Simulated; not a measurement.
# CsAu: the effect of target pressure

CsAu:

```xyz
2
Lattice="4.2580 0.0000 0.0000 0.0000 4.2580 0.0000 0.0000 0.0000 4.2580" Properties=species:S:1:pos:R:3 pbc="T T T"
Au    0.0000    0.0000    0.0000
Cs    2.1290    2.1290    2.1290
```

Alike in all runs:

| Property | Result |
| --- | --- |
| Program | unnamed code |
| Task | relaxation of cell and atoms |
| Functional | PBEsol |
| Potentials or basis | all-electron LAPW, scalar-relativistic |
| Basis error allowed | 0.001 eV/atom |
| k mesh | 6 × 6 × 6 |
| Occupations | fermi-dirac, width 0.05 eV |
| Spin | no spin polarisation |

Each run relaxes the cell or the atoms first.

| target pressure | relaxed volume (Å³/atom) |
| --- | --- |
| 0 GPa | 36.11 |
| 5 GPa | ? |
| 10 GPa | 26.80 |
| 20 GPa | 23.54 |
| 30 GPa | 21.70 |

**Question.** What does the run with target pressure 5 GPa give?

**Answer.** Relaxed volume 29.66 Å³/atom.

Worked out: In Murnaghan's law V^(-B') rises as a straight line in P. The other rows fit best with B' = 4.2, V0 = 36.07 Å³/atom and B0 = 17 GPa, which gives 29.75 Å³/atom at 5 GPa, against the run's 29.66.

Caveats: the volume moved by over 15 % (some runs).

Time and hardware: 5 timed runs behind this (PBEsol cell relaxation; inputs of 2 atoms) took 21 to 33 s of wall time each (median 30 s), on one thread of Arm Neoverse V2. Launch command: `dft run input.yaml --threads 1 --pin off --max-ram 3072MiB --backend cpu --events-out ev --progress --plain --runs-dir out`. The hosts were shared with other jobs. The program was a development build.
